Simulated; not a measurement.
Crystal: ZrBrN.

```
Zr Br N
1.0
     3.61974    0.00000    0.00000
     0.00000    4.11929    0.00000
     0.00000    0.00000    9.02239
Zr Br N
2 2 2
Cartesian
  1.8099 0.0000 8.1381
  0.0000 2.0596 0.8842
  1.8099 2.0596 2.9761
  0.0000 0.0000 6.0463
  1.8099 2.0596 8.7471
  0.0000 0.0000 0.2753
```

The cell is a database's computed one.

```yaml
Program: an electronic-structure code
Task: relaxation of cell and atoms
Functional: LDA
Potentials_or_basis: built-in PAW
Cutoff: "420 eV (not typed: the program's choice for these potentials)"
k_mesh: 7 × 7 × 3
Occupations: fermi-dirac, width 0.05 eV
Spin: no spin polarisation
```

At the start: volume 22.42 Å³/atom.

Q: How do energy, volume and symmetry change on relaxing?

A: It ends after 9 steps and the volume is 20.48 Å³/atom (-8.7 %); space group Pmmn (No. 59, to 0.05 Å).

The path:
```
step  energy change (eV)  largest force (eV/Å)  volume (Å³)
   1              0.0000                0.3628       134.53
   2             -0.0877                0.2457       125.45
   3             -0.1094                0.0130       124.79
   4             -0.1138                0.0180       123.56
   5             -0.1145                0.0090       123.15
   6             -0.1143                0.0029       123.34
   7             -0.1049                0.0043       123.34
   8             -0.1058                0.0009       122.87
   9             -0.1052                0.0009       122.87
```

Final structure:
```xyz
6
Lattice="3.5628 0.0000 0.0000 0.0000 4.0688 0.0000 0.0000 0.0000 8.4761" Properties=species:S:1:pos:R:3 pbc="T T T"
Zr    1.7814    0.0000    7.6026
Zr    0.0000    2.0344    0.8735
Br    1.7814    2.0344    2.9336
Br    0.0000    0.0000    5.5425
N     1.7814    2.0344    8.1970
N     0.0000    0.0000    0.2791
```

Caveat: the plane-wave basis is chosen anew once the cell has moved, so the energies of steps on either side of that aren't comparable; the PAW data sets come from PBE, with cores solved anew for the run's functional, which leaves a small shift of forces and pressure.

The LDA cell relaxation behind this (6 atoms in its input) needed 32 s (wall time) on 2 threads of AMD EPYC 7R43 (Zen 3), with a peak memory of 0.5 GiB. Command: `dft run input.yaml --threads 2 --pin off --max-ram 5632MiB --backend cpu --events-out ev --progress --plain --runs-dir out`. The host was shared, so the time is rough. The program was a development build.
